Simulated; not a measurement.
# AlAs (distorted cell): a single point

Computed with the program's Python interface.

`alas.extxyz`
```text
4
Lattice="4.00239 0.0 0.0 -2.0012 3.46617 0.0 0.0 0.0 6.5778" Properties=species:S:1:pos:R:3 pbc="T T T"
Al    0.03007464    2.30275004    6.55227814
Al    2.01558193    1.15371468    3.29718803
As   -0.01837423    2.26077472    2.54626638
As    1.95412509    1.25336707    5.73182914
```

The script, `alas_scf.py`:
```python
"""Self-consistent field of AlAs at the given structure with displaced atoms."""

from collections import Counter

import dft
import numpy as np
from pymatgen.core import Structure

params = {
    "k_length": 7,
    "filling": "Fixed",
}

crystal = dft.Crystal.from_extxyz("alas.extxyz")

# the calculation
model = (
    crystal.calculation()
    .functional(dft.Functional.HSE06)
    .accuracy("low")
    .kpoints(length=params["k_length"])
    .occupations(params["filling"])
    .mixing("msr1", preconditioner="local_kerker")
    .stress()
)
out = model.run(threads=1)
data = out.report

print("%-22s %14.5f eV" % ("F = E - TS", data["free_energy_ev"]))
print("%-22s %14.5f eV" % ("E", data["internal_energy_ev"]))
print("%-22s %14.5f eV" % ("Harris-Foulkes", data["harris_foulkes_ev"]))
print("%-22s %14.5f eV" % ("Fermi level", data["fermi_energy_ev"]))

final = Structure(out.lattice.cell_ang, [s.symbol for s in out.lattice.sites], [s.position_frac for s in out.lattice.sites])
# shortest distances, periodic images included
shortest = {}
for site, neighbours in zip(final, final.get_all_neighbors(5.0)):
    for other in neighbours:
        pair = "-".join(sorted((site.specie.symbol, other.specie.symbol)))
        shortest[pair] = min(shortest.get(pair, 9e9), other.nn_distance)
for pair, distance in sorted(shortest.items(), key=lambda item: item[1]):
    print(f"shortest {pair:6s} {distance:.4f} A")

# the stress is positive in compression
sigma = data["stress_gpa"]
voigt = [sigma[0][0], sigma[1][1], sigma[2][2], sigma[1][2], sigma[0][2], sigma[0][1]]
print("stress xx yy zz yz xz xy (GPa, compression positive):", " ".join(f"{s:.3f}" for s in voigt))
print("P =", round(10 * float(np.mean(voigt[:3])), 2), "kbar")

used = data["setup"]
print("cutoffs (eV):", used["ecut_ev"], used["ecutrho_ev"], " FFT grid:", used["fft_dense"])
print("cell volume {:.3f} A^3, {} symmetry operations".format(used["cell_volume_ang3"], used["n_sym_ops"]))
```

```console
$ python alas_scf.py
DeckWarning: basis.ecutwfc = 420 eV, auto-derived from the records' recommended cutoffs: set by Al (normal level)
DeckWarning: output.stress: scf.convergence.dr2_threshold = 1e-7 eV (the SCF's general default) is looser than the 4e-10 eV advised for a printed stress (1e-10 eV for each atom of the cell: 4). What an SCF threshold leaves in a stress goes as its square root, and in the free energy as the threshold itself, and one threshold admits the most on a small cell: of the crystals measured, under no hybrid functional and no lock of the moments, on runs that ended without the residual-converged pass, on [...]
DeckWarning: output.stress: scf.exx.energy_threshold = 1e-6 eV is looser than the 4e-8 eV advised for a stress under a hybrid functional (1e-8 eV for each atom of the cell: 4). Every SCF of the exchange loop can meet its threshold on dr2 while the loop round them stops early: no threshold on dr2 bounds what that leaves in the stress. Set scf.exx.energy_threshold to 4e-8 eV or tighter. The threshold is the loop's pass mark: a loop that does not reach it within its budget of cycles ends unconverged, and scf.exx.energy_threshold's page has the law
F = E - TS               -10790.99084 eV
E                        -10790.99084 eV
Harris-Foulkes           -10790.99084 eV
Fermi level                   6.14315 eV
shortest Al-As  2.3402 A
shortest As-As  3.8799 A
shortest Al-Al  3.9822 A
stress xx yy zz yz xz xy (GPa, compression positive): 8.834 4.829 -7.591 0.610 -1.412 -0.688
P = 20.24 kbar
cutoffs (eV): 420.0 1680.0  FFT grid: [27, 27, 45]
cell volume 91.254 A^3, 1 symmetry operations
```
(Warnings from the package without file and line, shortened.)

Notes:
- The settings weren't tested for convergence.
- The Fermi level of a run with fixed occupations marks the highest occupied state on its mesh, not mid-gap.
- The k-point mesh is coarse, and energy and stress weren't tested for convergence.
- Only differences from the Fermi energy are physical; the zero of the scale is a convention.
- The cell is a database structure, distorted on purpose.
- It ran for 12 s on 1 thread of Arm Neoverse V1, on a shared host, peak memory 0.48 GiB.

(Lines on the test bed's own set-up are left out of the output.)
